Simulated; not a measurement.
# SrGa2: a single-point run

Wanted: a converged single-point run for SrGa2, and a check of what comes out. The structure is shown as the input types it.

Computed with an electronic-structure code (DFT, PBEsol, PAW with the program's default frozen-core files, scalar-relativistic, unless a step's input says otherwise).

4 further runs of the same task are left out: 4 that didn't finish. Runs told in other sessions of the task aren't counted.

## (1) Starting point

The structure is hexagonal, space group P6/mmm (No. 191). The conventional cell has a = 4.308 Å, b = 4.308 Å, c = 4.801 Å, α = 90.00°, β = 90.00°, γ = 120.00°. Around Sr (site symmetry 6/mmm) lie 12 Ga at 3.46 Å. Around Ga (site symmetry -6m2) lie 3 Ga at 2.49 Å.

Coordinates:

```cif
data_structure
_symmetry_space_group_name_H-M 'P 1'
_symmetry_Int_Tables_number 1
_cell_length_a 4.3079
_cell_length_b 4.3079
_cell_length_c 4.8005
_cell_angle_alpha 90.000
_cell_angle_beta 90.000
_cell_angle_gamma 120.000
_cell_volume 77.15
loop_
_atom_site_label
_atom_site_type_symbol
_atom_site_fract_x
_atom_site_fract_y
_atom_site_fract_z
_atom_site_occupancy
Sr1 Sr 0.00000 0.00000 0.00000 1
Ga1 Ga 0.33333 0.66667 0.50000 1
Ga2 Ga 0.66667 0.33333 0.50000 1
```

## (2) Input and run

Contents of input.yaml:

```yaml
crystal:
  lattice:
    - [4.3078587094, 0.0, 0.0]
    - [-2.1539293547, 3.7307150782, 0.0]
    - [0.0, 0.0, 4.80054429]
  atoms:
    - { symbol: Sr, position: [0.0, 0.0, 0.0] }
    - { symbol: Ga, position: [0.3333333333, 0.6666666667, 0.5] }
    - { symbol: Ga, position: [0.6666666667, 0.3333333333, 0.5] }
kpoints:
  mp_grid: { grid: [8, 8, 6] }
scf:
  occupations: { method: fermi_dirac, width: 0.05 }
  max_iter: 60
hamiltonian:
  xc: pbesol
  pseudopotentials: { kind: paw }
output:
  forces: true
  stress: true
  eigenvalues: true
  efg: { contact_densities: true }
  populations: true
basis:
  ecutwfc: "50 eV"
```

The run is started by

```
dft run input.yaml --threads 1 --pin off --max-ram 3072MiB --backend cpu --events-out ev --progress --plain --runs-dir out
```

What happens when this is run?

The program finished normally, with warnings (cutoff below recommended, gradients without spin orbit). It gives a pressure of -643 GPa, which is large.

The suspect setting: basis.ecutwfc is 50 eV. The cutoff lies far under what these potentials need. The potentials' recommended cutoff is 420 eV.

The test: delete basis.ecutwfc (the default then holds).

Timing: of two timed runs behind this (inputs of 3 atoms), the shorter took 3 s of wall time and the longer 12 s, on one thread of Intel Xeon Platinum 8175M (Skylake/Cascade Lake). The hosts were shared with other jobs. The program was a development build.
